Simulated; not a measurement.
A plane-wave DFT run (scalar-relativistic PAW potentials unless the input names others): input and command.

```yaml
crystal:
  lattice:
    - [4.1478126868, -0.0015636775, 0.001020268]
    - [-0.0003862531, 2.994604598, 2.9653324525]
    - [0.001841628, -2.9588027173, 2.9295730703]
  atoms:
    - { symbol: Zr, position: [0.4549098804, 0.4558118978, 0.4901732342] }
    - { symbol: Pb, position: [0.0652873718, -0.037361294, 0.0220278433] }
    - { symbol: O, position: [0.5322186749, 0.5043215591, 0.9648846571] }
    - { symbol: O, position: [0.4468047587, 0.902663982, 0.4506957443] }
    - { symbol: O, position: [0.0007793142, 0.567563855, 0.4652185211] }
basis:
  ecutwfc: 420
kpoints:
  mp_grid: { grid: [8, 8, 8] }
hamiltonian:
  xc: pbesol
  hubbard: { sites: [{ species: Zr, l: d, u_eff: 3.0 }], double_counting: fll }
scf:
  occupations: { method: gaussian, width: 0.05 }
  lower_state_search: light
output:
  forces: true
  eigenvalues: true
  stress: true
```

```bash
dft run input.yaml --threads 2 --pin off --max-ram 5120MiB --backend cpu --events-out ev --progress --plain --runs-dir out
```

Abridged log:
```
Basis set: ecut = 420 eV, 1375 PW (Γ), exchange–correlation on 60×60×60 points (8 copies of the dense FFT grid, shifted against one another)
Bands: 27, of which v1, the nominal top of the filled ones, is band 22 counted from 1 (21 counted from 0)
Symmetry: 1 space group operations
k-points: 260 of 512 (time reversal used)
SCF iter   1: F=—  HF=-17568.064187 eV  |F-HF|=—  |Δ(HF+E_count)|=         —  Δρ=5.98e-2  dr2=4.09e0  ethr=3.10e-3  ⟨swp⟩=6.1  Hψ=33048  notcnv=0
SCF iter   2: F=—  HF=-17567.112592 eV  |F-HF|=—  |Δ(HF+E_count)|=   9.52e-1  Δρ=3.49e-2  dr2=9.68e-1  ethr=3.10e-3  ⟨swp⟩=2.6  Hψ=13414  notcnv=0  defer=260
SCF iter   3: F=—  HF=-17566.884127 eV  |F-HF|=—  |Δ(HF+E_count)|=   2.28e-1  Δρ=1.61e-2  dr2=2.81e-1  ethr=2.20e-3  ⟨swp⟩=2.7  Hψ=13136  notcnv=0  defer=260
SCF iter   4: F=—  HF=-17566.828866 eV  |F-HF|=—  |Δ(HF+E_count)|=   5.53e-2  Δρ=4.00e-3  dr2=8.75e-3  ethr=6.38e-4  ⟨swp⟩=3.2  Hψ=11037  notcnv=0  defer=260
SCF iter   5: F=—  HF=-17566.830199 eV  |F-HF|=—  |Δ(HF+E_count)|=   1.33e-3  Δρ=1.29e-3  dr2=1.32e-3  ethr=1.99e-5  ⟨swp⟩=2.0  Hψ=15599  notcnv=0  defer=260
SCF iter   6: F=—  HF=-17566.830197 eV  |F-HF|=—  |Δ(HF+E_count)|=   1.95e-6  Δρ=8.33e-4  dr2=4.55e-4  ethr=2.99e-6  ⟨swp⟩=2.0  Hψ=10791  notcnv=0  defer=260
SCF iter   7: F=—  HF=-17566.830161 eV  |F-HF|=—  |Δ(HF+E_count)|=   3.59e-5  Δρ=1.86e-4  dr2=2.84e-5  ethr=1.03e-6  ⟨swp⟩=2.0  Hψ=9815  notcnv=0  defer=260
SCF iter   8: F=—  HF=-17566.830165 eV  |F-HF|=—  |Δ(HF+E_count)|=   3.39e-6  Δρ=4.24e-5  dr2=1.36e-6  ethr=6.46e-8  ⟨swp⟩=2.0  Hψ=9200  notcnv=0  defer=260
SCF iter   9: F=—  HF=-17566.830166 eV  |F-HF|=—  |Δ(HF+E_count)|=   8.46e-7  Δρ=5.50e-5  dr2=1.96e-6  ethr=3.09e-9  ⟨swp⟩=2.0  Hψ=11311  notcnv=0  defer=260
SCF iter  10: F=-17566.830165 eV  HF=-17566.830165 eV  |F-HF|=1.04e-9  |Δ(HF+E_count)|=   3.65e-7  Δρ=4.30e-6  dr2=1.24e-8  ethr=2.27e-10  ⟨swp⟩=10.2  Hψ=35630  notcnv=0
SCF 1 converged in 10 iterations: F = -17566.830165 eV  dr2 = 1.24e-8
SCF converged after 10 iterations
Free energy (F): -17566.830165 eV
Harris-Foulkes:  -17566.830165 eV  (|F-HF|=1.04e-9)
Internal energy: -17566.830165 eV  (E = F + TS)
E sigma→0 (E₀):  -17566.830165 eV
Fermi energy:    10.683159 eV
--- Forces (eV/Å), atoms counted from 1 ---
  atom   1  Zr     2.68249845    -1.21103830    -1.58795701
  atom   2  Pb    -0.54151431    -0.97437508    -0.85335011
  atom   3  O     -0.67194911    -1.18904328    -0.16250673
  atom   4  O      0.71190007     4.35189066     3.97612468
  atom   5  O     -2.18092495    -0.97744338    -1.37232334
--- Stress (GPa, compression-positive) ---
        5.891314       0.344821       2.924361
        0.344820       2.701073       3.120905
        2.924361       3.120905       4.569999
  P = ⅓ Tr σ = 4.3875 GPa (43.875 kbar)
Occupation matrices written to <dir>
```

Apart from outputs and empty bands, the input differs from a reference run on usual settings in hamiltonian.hubbard: not typed → {"sites": [{"species": "Zr", "l": "d", "u_eff": 3.0}], "double_counting": "fll"}; scf.lower_state_search: not typed → "light". The reference, at the same geometry (not necessarily relaxed), gave pressure 2.79 GPa, largest force 5.711 eV/Å, gap on the mesh 2.03 eV. This run converged in 10 SCF iterations (reference: 6) with an energy at zero smearing 521 meV/atom above the reference's (the Hamiltonian itself differs), pressure 4.39 GPa, largest force 5.938 eV/Å, gap on the mesh 1.98 eV.

Time: 45 s on 2 threads of Arm Neoverse V1 (shared host), peak memory 0.92 GiB.